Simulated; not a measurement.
MnPt3: the effect of functional

The system is MnPt3.

```
Pt Mn
1.0
     3.84729    0.00000    0.00000
     0.00000    3.84729    0.00000
     0.00000    0.00000    3.84729
Pt Mn
3 1
Cartesian
  1.9236 1.9236 0.0000
  1.9236 0.0000 1.9236
  0.0000 1.9236 1.9236
  0.0000 0.0000 0.0000
```

The cell isn't the ideal one: volume scaled by 0.96.

Alike in all runs:

- Program: an electronic-structure code
- Task: single point
- Potentials or basis: built-in PAW
- k mesh: 7 × 7 × 7
- Occupations: fermi-dirac, width 0.05 eV
- Spin: collinear spin, ferromagnetic start
- Starting moments: [0.0, 0.0, 0.0, 4.0] μB

Task: One run gave: pressure 5.4 GPa; moment 4.19 μB. Which functional did it use?
A. LDA
B. r2SCAN
C. PBEsol

Result: C.

| functional | cutoff | pressure (GPa) | moment (μB) |
| --- | --- | --- | --- |
| LDA | 420 eV (not typed: the program's choice for these potentials) | -0.9 | 4.12 |
| PBEsol | 420 eV (not typed: the program's choice for these potentials) | 5.4 | 4.19 |
| r2SCAN | 500 eV (not typed: the program's choice for these potentials) | 12.1 | 4.39 |

Caveats: the PAW data sets come from PBE, with cores solved anew for the run's functional, which leaves a small shift of forces and pressure; the magnetic or orbital state may not be the lowest (some runs).

Runs at the PBE level aren't shown here.

Wall times with 4 atoms in the input: PBEsol single point, 7 s; LDA single point, 7.1 s; r2SCAN single point, 18 s. They ran on one thread of Intel Xeon at 2.3 GHz. Launch command: `dft run input.yaml --threads 1 --pin off --max-ram 3584MiB --backend cpu --events-out ev --progress --plain --runs-dir out`. Each time covers all that its run computed. The hosts were shared, and the program was a development build.
